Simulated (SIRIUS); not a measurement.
# Te2Pd (Merenskyite) under changes of volume

One of the cells (24.111 Å³/atom); the others are scaled copies at fixed shape and fractional positions:

```
Te Pd
1.0
     4.03650    0.00000    0.00000
    -2.01825    3.49571    0.00000
     0.00000    0.00000    5.12620
Te Pd
2 1
Direct
  0.66667 0.33333 0.75000
  0.33333 0.66667 0.25000
  0.00000 0.00000 0.00000
```

| Property | Result |
| --- | --- |
| Program | SIRIUS 7.12.0 |
| Functional | PBEsol |
| Potentials or basis | PseudoDojo 0.4.1 PBEsol standard (scalar relativistic) |
| Cutoff | 1127 eV |
| Density cutoff | 4507 eV |
| k mesh | 8 × 8 × 5 |
| Occupations | fermi-dirac, width 0.05 eV |
| Spin | no spin polarisation |

| volume (Å³/atom) | energy over the lowest point (meV/atom) | pressure (GPa) | largest force (eV/Å) |
| --- | --- | --- | --- |
| 22.664 | 63.86 | 10.4 | 1.459 |
| 23.147 | 36.72 | 7.6 | 1.209 |
| 23.629 | 17.59 | 5.1 | 0.980 |
| 24.111 | 5.61 | 2.9 | 0.771 |
| 24.593 | 0.00 | 0.9 | 0.580 |
| 25.075 | ? | ? | ? |
| 25.558 | 5.19 | -2.5 | 0.246 |

Task: What does the run at 25.075 Å³/atom give?

Result: Energy over the lowest point 0.07 meV/atom; pressure -0.9 GPa; largest force 0.405 eV/Å.

Worked out: A Birch-Murnaghan fit of order 3 (a polynomial in V^(-2/3)) to the other rows has its minimum at 24.83 Å³/atom with B0 = V·E''(V) = 92 GPa and B' = 4.8 at fixed shape and positions, which overstates the stiffness. It gives 0.05 meV/atom at 25.075 Å³/atom, against the run's 0.07, and -dE/dV = -0.9 GPa, against -0.9.

Energies are extrapolated to zero smearing.

Caveats: this set's palladium file may shift the pressure by some GPa; the cell's inner coordinates are idealised or old, which leaves forces on the atoms.

Run times: 7 timed runs behind this (PBEsol single point; inputs of 3 atoms) took 53 to 64 s of wall time each (median 57 s), on 4 threads of Intel Xeon Platinum 8375C (Ice Lake). The hosts were shared, so the times are rough.
